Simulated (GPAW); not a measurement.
# V3Pt (Pm-3n) in GPAW: equation of state with PBE

Aim: the equation of state of V3Pt with PBE.

Everything below comes from runs of GPAW 26.7.0. Logs are shortened: lines on timing, memory, paths and dates and some standing lists are left out, and cuts for length are marked. The log counts tension as positive stress, the text compression.

## (1) The crystal as given

The structure is cubic, space group Pm-3n (No. 223). Conventional cell: a = 4.808 Å, b = 4.808 Å, c = 4.808 Å, α = 90.00°, β = 90.00°, γ = 90.00°. Pt (site symmetry m-3) has 12 V at 2.69 Å as nearest neighbours. V (site symmetry -4m2) has 2 V at 2.40 Å and 4 Pt at 2.69 Å as nearest neighbours.

## (2) Equation of state, PBE, collinear spin, ferromagnetic start

File run.py:

```python
from ase.eos import EquationOfState
from ase.io import Trajectory, read
from ase.units import GPa
from gpaw import GPAW, PW

atoms = read('V3Pt.cif')
atoms.set_initial_magnetic_moments([0.0, 0.0, 2.0, 2.0, 2.0, 2.0, 2.0, 2.0])

traj = Trajectory('eos.traj', 'w')
volumes, energies = [], []
for x in [0.94, 0.96, 0.98, 1.0, 1.02, 1.04, 1.06]:
    a = atoms.copy()
    a.set_cell(atoms.cell * x**(1 / 3), scale_atoms=True)
    calc = GPAW(mode=PW(600),
                xc='PBE',
                kpts={'size': (4, 4, 4), 'gamma': True},
                occupations={'name': 'fermi-dirac', 'width': 0.05},
                nbands=93,
                convergence={'density': 1e-05, 'energy': 1e-05},
                maxiter=150,
                txt=f'eos-{x:.2f}.txt')
    a.calc = calc
    energies.append(a.get_potential_energy(force_consistent=True))
    volumes.append(a.get_volume())
    p = -a.get_stress()[:3].mean() / GPa
    calc.write(f'eos-{x:.2f}.gpw')
    traj.write(a)
    print(f'{x:.2f} {volumes[-1]:10.4f} A^3 {energies[-1]:14.6f} eV {p:9.3f} GPa', flush=True)

v0, e0, B = EquationOfState(volumes, energies, eos='birchmurnaghan').fit()
print(f'V0 = {v0:.4f} A^3, E0 = {e0:.6f} eV, B0 = {B / GPa:.2f} GPa')
```

File V3Pt.cif:

```cif
data_V3Pt
_cell_length_a 4.80800000
_cell_length_b 4.80800000
_cell_length_c 4.80800000
_cell_angle_alpha 90.00000000
_cell_angle_beta 90.00000000
_cell_angle_gamma 90.00000000
_space_group_name_H-M_alt 'P1'
_space_group_name_Hall 'P 1'
_space_group_IT_number 1
loop_
_space_group_symop_operation_xyz
'x,y,z'
loop_
_atom_site_label
_atom_site_type_symbol
_atom_site_symmetry_multiplicity
_atom_site_Wyckoff_symbol
_atom_site_fract_x
_atom_site_fract_y
_atom_site_fract_z
_atom_site_occupancy
Pt1 Pt 1 a 0.5000000000 0.5000000000 0.5000000000 1
Pt2 Pt 1 a 0.0000000000 0.0000000000 0.0000000000 1
V1 V 1 a 0.0000000000 0.5000000000 0.2500000000 1
V2 V 1 a 0.0000000000 0.5000000000 0.7500000000 1
V3 V 1 a 0.5000000000 0.2500000000 0.0000000000 1
V4 V 1 a 0.7500000000 0.0000000000 0.5000000000 1
V5 V 1 a 0.5000000000 0.7500000000 0.0000000000 1
V6 V 1 a 0.2500000000 0.0000000000 0.5000000000 1
```

Potentials or basis: GPAW PAW data sets (gpaw-data 1.2.1), pw.

On the command line:

```console
$ OMP_NUM_THREADS=1 python run.py
```

Standard output:

```text
__  _  _
 | _ |_)|_||  |
 |__||  | ||/\| - 26.7.0

Input parameters:
  mode=PW(ecut=600.0),
  convergence={'density': 1e-05, 'energy': 1e-05},
  kpts=MonkhorstPack(size=(4, 4, 4), gamma=True),
  maxiter=150,
  nbands=93,
  occupations=Occupations(name='fermi-dirac', width=0.05),
  xc=XC(name='PBE')

Diagonalizing LCAO Hamiltonian
Converting LCAO to pw mode
    .-----------.
   /|           |
  / |           |
 * V|           |
 |  |           |
 |  |    Pt     |
 | VV-----V-----.
 | /     V     /
 |/     V     /
 Pt----------*

Atoms  # Å, Bohr magnetons
|   | symbol |        x |        y |        z |    initial magnetic moments |
|---|--------|----------|----------|----------|-----------------------------|
| 0 |     Pt | 2.354925 | 2.354925 | 2.354925 | ( 0.0000,  0.0000,  0.0000) |
| 1 |     Pt | 0.000000 | 0.000000 | 0.000000 | ( 0.0000,  0.0000,  0.0000) |
| 2 |      V | 0.000000 | 2.354925 | 1.177463 | ( 0.0000,  0.0000,  2.0000) |
| 3 |      V | 0.000000 | 2.354925 | 3.532388 | ( 0.0000,  0.0000,  2.0000) |
| 4 |      V | 2.354925 | 1.177463 | 0.000000 | ( 0.0000,  0.0000,  2.0000) |
| 5 |      V | 3.532388 | 0.000000 | 2.354925 | ( 0.0000,  0.0000,  2.0000) |
| 6 |      V | 2.354925 | 3.532388 | 0.000000 | ( 0.0000,  0.0000,  2.0000) |
| 7 |      V | 1.177463 | 0.000000 | 2.354925 | ( 0.0000,  0.0000,  2.0000) |

Unit cell  # Å
| periodic |        x |        y |        z |  lengths |    angles |
|----------|----------|----------|----------|----------|-----------|
|      yes | 4.709850 | 0.000000 | 0.000000 | 4.709850 | 90.000000 |
|      yes | 0.000000 | 4.709850 | 0.000000 | 4.709850 | 90.000000 |
|      yes | 0.000000 | 0.000000 | 4.709850 | 4.709850 | 90.000000 |

Number of symmetries: 24
Symmetry operations  # r_c * U_cc + t_c -> r_c
|    | kind |            matrix            |
|----|------|------------------------------|
|  0 |  E   |  1, 0, 0,  0, 1, 0,  0, 0, 1 |
|  1 |  σ   |  1, 0, 0,  0, 1, 0,  0, 0,-1 |
|  2 |  σ   |  1, 0, 0,  0,-1, 0,  0, 0, 1 |
|  3 |  C2  |  1, 0, 0,  0,-1, 0,  0, 0,-1 |
|  4 |  C3  |  0, 1, 0,  0, 0, 1,  1, 0, 0 |
|  5 |  S6  |  0, 1, 0,  0, 0, 1, -1, 0, 0 |
|  6 |  S6  |  0, 1, 0,  0, 0,-1,  1, 0, 0 |
|  7 |  C3  |  0, 1, 0,  0, 0,-1, -1, 0, 0 |
|  8 |  C3  |  0, 0, 1,  1, 0, 0,  0, 1, 0 |
|  9 |  S6  |  0, 0, 1,  1, 0, 0,  0,-1, 0 |
| 10 |  S6  |  0, 0, 1, -1, 0, 0,  0, 1, 0 |
| 11 |  C3  |  0, 0, 1, -1, 0, 0,  0,-1, 0 |
| 12 |  S6  |  0, 0,-1,  1, 0, 0,  0, 1, 0 |
| 13 |  C3  |  0, 0,-1,  1, 0, 0,  0,-1, 0 |
| 14 |  C3  |  0, 0,-1, -1, 0, 0,  0, 1, 0 |
| 15 |  S6  |  0, 0,-1, -1, 0, 0,  0,-1, 0 |
| 16 |  S6  |  0,-1, 0,  0, 0, 1,  1, 0, 0 |
| 17 |  C3  |  0,-1, 0,  0, 0, 1, -1, 0, 0 |
| 18 |  C3  |  0,-1, 0,  0, 0,-1,  1, 0, 0 |
| 19 |  S6  |  0,-1, 0,  0, 0,-1, -1, 0, 0 |
| 20 |  σ   | -1, 0, 0,  0, 1, 0,  0, 0, 1 |
| 21 |  C2  | -1, 0, 0,  0, 1, 0,  0, 0,-1 |
| 22 |  C2  | -1, 0, 0,  0,-1, 0,  0, 0, 1 |
| 23 |  i   | -1, 0, 0,  0,-1, 0,  0, 0,-1 |

BZ-sampling:
  Number of BZ points: 64
  Number of IBZ points: 11

  Monkhorst-Pack size: [4, 4, 4]
  Monkhorst-Pack shift: [0.125, 0.125, 0.125]

K-points  # in reciprocal-cell coordinates
|     |                                coordinates |     weight |
|-----|--------------------------------------------|------------|
|   0 | (  0.00000000,   0.00000000,   0.00000000) | 0.01562500 |
|   1 | (  0.25000000,   0.00000000,   0.00000000) | 0.09375000 |
|   2 | (  0.25000000,   0.25000000,   0.00000000) | 0.18750000 |
|   3 | (  0.25000000,   0.25000000,   0.25000000) | 0.12500000 |
|   4 | (  0.50000000,   0.00000000,   0.00000000) | 0.04687500 |
|   5 | (  0.50000000,   0.00000000,   0.25000000) | 0.09375000 |
|   6 | (  0.50000000,   0.25000000,   0.00000000) | 0.09375000 |
|   7 | (  0.50000000,   0.25000000,   0.25000000) | 0.18750000 |
|   8 | (  0.50000000,   0.50000000,   0.00000000) | 0.04687500 |
|   9 | (  0.50000000,   0.50000000,   0.25000000) | 0.09375000 |
| ... |                                            |            |
|  10 | (  0.50000000,   0.50000000,   0.50000000) | 0.01562500 |

Plane wave coefficients: 3514
Cutoff: 600.0 eV

Spin-components: 2 (collinear spins)
Bands:           93
Projectors:      48
Spin-degeneracy: 1
Datatype:        complex128

Parallelization:
  kpt:    1
  domain: 1
  band:   1

Density:
  Valence electrons: 110.0
  Components: 2
  Grid points: [27 27 27]
  Charge: 0.0  # |e|

Potential:
  Grid points: [27 27 27]

species:
  Pt:
    name:    Platinum
    Z:       78.0
    valence: 16
    core:    62
    charge:  0.0  # [|e|]
    compensation charges:
      type: gauss
      rc: 0.41  # [Å]
      lmax: 2
    cutoffs:
      filter: 2.26  # [Å]
      core: 2.26  # [Å]
    projectors
    | kind |    occ | energy [eV] | rcut [Å] |
    |------|--------|-------------|----------|
    |   6s |  1.000 |      -5.628 |    1.307 |
    |   5p |  6.000 |     -56.051 |    1.371 |
    |   6p |  0.000 |      -0.845 |    1.371 |
    |   5d |  9.000 |      -6.153 |    1.307 |
    |    s |        |      21.583 |    1.307 |
    |    d |        |      21.058 |    1.307 |

    Using partial waves for Pt as LCAO basis

  V:
    name:    Vanadium
    Z:       23.0
    valence: 13
    core:    10
    charge:  0.0  # [|e|]
    compensation charges:
      type: gauss
      rc: 0.37  # [Å]
      lmax: 2
    cutoffs:
      filter: 2.14  # [Å]
      core: 0.96  # [Å]
    projectors
    | kind |    occ | energy [eV] | rcut [Å] |
    |------|--------|-------------|----------|
    |   3s |  2.000 |     -70.222 |    1.254 |
    |   4s |  2.000 |      -4.702 |    1.254 |
    |   3p |  6.000 |     -44.043 |    1.281 |
    |   4p |  0.000 |      -1.444 |    1.281 |
    |   3d |  3.000 |      -5.164 |    1.169 |
    |    d |        |      22.047 |    1.169 |

    Using partial waves for V as LCAO basis

Reference energy: -1155673.698907  # eV

eigensolver:
  PPCG
  Converge bands: occupied
  niter=2

density mixing:
  MSR1-Mixer
  Pratt-step length: 0.05
  Maximum mixing coefficient: 0.75
  Old densities: 10
  SVD Regularization: 0.005
  Good broyden scale: 1.0
  Trust region scale: 1.0
  Backstep threshold: 4.0
  History deletion threshold: 6.0
  Fourier metric: weight=20.0, sigma=0.015

occupation numbers:
  Fermi-Dirac:
    width: 0.0500  # eV

poisson solver:
  ecut: 4800.0  # eV

xc functional:
  name: PBE with 2 nearest neighbor stencil

convergence criteria:
- Maximum integral of absolute [dens]ity change: 1e-05 electrons / valence electron
- Maximum [total energy] change in last 3 cyles: 1e-05 eV / valence electron
- Maximum integral of absolute [eigenst]ate change: 4e-08 eV^2 / valence electron
maximum number of iterations: 150

SCF iterations
|iter     | |      energy | eigst |  dens |  magmom |
|---------|-|-------------|-------|-------|---------|
|iter:   1| |  -73.617278 | +0.71 |       | +12.0289|
|iter:   2| |  -69.834858 | -0.80 | -0.79 | +11.6081|
|iter:   3| |  -66.126218 | -0.92 | -0.85 |  +9.3296|
|iter:   4| |  -66.221810 | -1.27 | -1.09 |  +6.6040|
|iter:   5| |  -66.849556 | -1.84 | -1.38 |  +2.7052|
|iter:   6| |  -66.896017 | -2.61 | -1.87 |  +1.4864|
|iter:   7| |  -66.921599 | -2.87 | -2.19 |  +0.9953|
|iter:   8| |  -66.905422 | -3.15 | -2.27 |  +0.7143|
|iter:   9| |  -66.909740 | -3.47 | -2.55 |  +0.2614|
|iter:  10| |  -66.910959 | -4.09 | -3.01 |  +0.1339|
|iter:  11| |  -66.911190 | -4.59 | -3.29 |  +0.0417|
|iter:  12| |  -66.911211c| -5.48 | -3.68 |  +0.0069|
|iter:  13| |  -66.911211c| -6.50 | -4.08 |  -0.0043|
|iter:  14| |  -66.911213c| -7.03 | -4.37 |  +0.0007|
|iter:  15| |  -66.911213c| -7.55c| -5.01c|  +0.0003|

Converged in 15 steps
Energy contributions relative to reference atoms: (reference = -1155673.698907)

Energy contributions:
  Kinetic:           0.448865
  Coulomb:          -6.627507
  Zero:              0.081966
  External:          0.000000
  Xc:              -60.765469
  Entropy:          -0.098137
  Spinorbit:         0.000000
  ----------------------------
  Free energy:     -66.960281
  Extrapolated:    -66.911213

dipole moment: (-39.334440, -39.334440, -39.334440)  # |e|*Ang

Total magnetic moment: (0.000000, 0.000000, 0.000262)

Local magnetic moments
|        x |        y |        z |
|----------|----------|----------|
| 0.000000 | 0.000000 | 0.000037 |  # Pt   0
| 0.000000 | 0.000000 | 0.000037 |  # Pt   1
| 0.000000 | 0.000000 | 0.000032 |  # V    2
| 0.000000 | 0.000000 | 0.000032 |  # V    3
| 0.000000 | 0.000000 | 0.000032 |  # V    4
| 0.000000 | 0.000000 | 0.000032 |  # V    5
| 0.000000 | 0.000000 | 0.000032 |  # V    6
| 0.000000 | 0.000000 | 0.000032 |  # V    7

Fermi level: 11.665
Eigenvalues  # (at kpt = [0.000, 0.000, 0.000])
| band index |      eig [eV] | occ [0-1] |      eig [eV] | occ [0-1] |
|------------|---------------|-----------|---------------|-----------|
|          0 |       -52.647 |     1.000 |       -52.647 |     1.000 |
|        ... |               |           |               |           |
|         47 |         9.693 |     1.000 |         9.693 |     1.000 |
|         48 |         9.693 |     1.000 |         9.693 |     1.000 |
|         49 |        10.097 |     1.000 |        10.097 |     1.000 |
|         50 |        10.120 |     1.000 |        10.120 |     1.000 |
|         51 |        10.120 |     1.000 |        10.120 |     1.000 |
|         52 |        10.120 |     1.000 |        10.120 |     1.000 |
[... 8 lines left out ...]
|         61 |        13.034 |     0.000 |        13.034 |     0.000 |
|         62 |        13.034 |     0.000 |        13.034 |     0.000 |
|        ... |               |           |               |           |
|         92 |        28.802 |     0.000 |        28.802 |     0.000 |

No gap
No difference between direct/indirect transitions

Stress tensor  # eV/Ang^3
|         x |         y |         z |
|-----------|-----------|-----------|
| -0.107358 |  0.000000 |  0.000000 |
|  0.000000 | -0.107358 |  0.000000 |
|  0.000000 |  0.000000 | -0.107358 |

# Writing to eos-0.94.gpw (mode='')
```

It took 34 min on 1 thread of Arm Neoverse V1, shared host; peak memory 0.82 GiB.

Results:

| Quantity | Value |
| --- | --- |
| Equilibrium volume | 13.99 Å³/atom |
| Bulk modulus | 216 GPa |
| Pressure derivative of the bulk modulus | 4.4 |

Energy against volume, from the lowest point:
| volume (Å³/atom) | energy (meV/atom) |
| --- | --- |
| 13.060 | 46.38 |
| 13.338 | 21.65 |
| 13.615 | 6.53 |
| 13.893 | 0.00 |
| 14.171 | 1.22 |
| 14.449 | 9.37 |
| 14.727 | 23.74 |

Caveat: the k mesh is coarse.
